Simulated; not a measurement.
**All-electron DFT: LaSi₂Ir₂**

This is a strained, rattled cell of LaSi₂Ir₂, made from a database structure.

PBE on LAPW, all electrons: scalar relativity, no spin–orbit coupling, point nucleus. 2×2×3 (shift 0.5, 0.5, 0.0 mesh steps) k-points (coarse, not zone-converged), Fermi–Dirac occupations at kT = 0.15 eV. In metals such a mesh can move stress, forces and moments by their own size. The run is spin-unpolarised. The cell's electron count is odd, so a run with spin could end lower. Atoms are numbered as listed.

Extended XYZ with forces in eV/Å (energy in eV, pressure in GPa):

```xyz
5
Lattice="-1.8661 1.9721 4.8883 2.1522 -2.0760 5.0441 1.9230 2.1329 -4.9298" Properties=species:S:1:pos:R:3:forces:R:3 pbc="T T T" free_energy=-1217145.1630 pressure=19.35
Si    2.4464   -0.5627    6.6129   -1.8329    2.0166    3.3156
Si    2.5018   -0.5670    9.2477    0.3915   -0.1830   -1.5612
Ir    2.4238    1.5994    5.5231   -1.1755   -2.4205   -1.1441
Ir    4.3746   -0.5054    5.5324    2.3930    0.9426   -0.5353
La    2.3006   -0.4480    3.0111    0.2238   -0.3556   -0.0750
```

Stress tensor (GPa, compression positive):
```
 18.30   0.28 -10.28
  0.28  18.33   4.77
-10.28   4.77  21.42
```
